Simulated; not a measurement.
## SO₂: Field gradients at the nuclei

The cell is a computed structure from the Materials Project (it need not be an observed phase), ions relaxed with PBE at fixed cell.

Space group Aea2 (No. 41); a = 5.9035, b = 5.7980, c = 6.1014 Å.

| site | Wyckoff | site symmetry | x | y | z |
| --- | --- | --- | --- | --- | --- |
| S | 4a | ..2 | 0.5000 | 0.0000 | 0.4948 |
| O | 8b | 1 | 0.3582 | 0.1573 | 0.6206 |

One atom of each set is listed; the run and its k-mesh use a cell of 6 atoms with edges of 5.90, 4.21, 4.21 Å.

Computed with an electronic-structure code: DFT, PBE, plane waves and PAW, scalar-relativistic, 420 eV cutoff, Γ-centred 6×8×8 k-points, Fermi–Dirac smearing 0.01 eV.

Conventions: |V_zz| ≥ |V_yy| ≥ |V_xx|, η = (V_xx − V_yy)/V_zz, C_Q = eQV_zz/h.

³³S: I = 3/2, Q = -69.40 mb; O-17: I = 5/2, Q = -25.58 mb. Quadrupole moments are those of Pyykkö's year-2017 table.

```csv
site,atoms,first shell,V_zz (10²¹ V/m²),η,C_Q (MHz)
S,2,"2 O at 1.46 Å, angle 116°",-15.85,0.62,26.6
O,4,1 S at 1.46 Å,-10.76,0.04,6.66
```

At S V_zz points along the bisector of its two bonds (within 1°).

The relaxation (4 steps) took 70 s of wall time (70 s of CPU time) and 0.47 GiB at its peak, on 1 thread of Arm Neoverse V1 (aarch64; 28 cores open to the job, memory cap 3.0 GiB, no GPU), a shared host with a load of 0.8 a core.
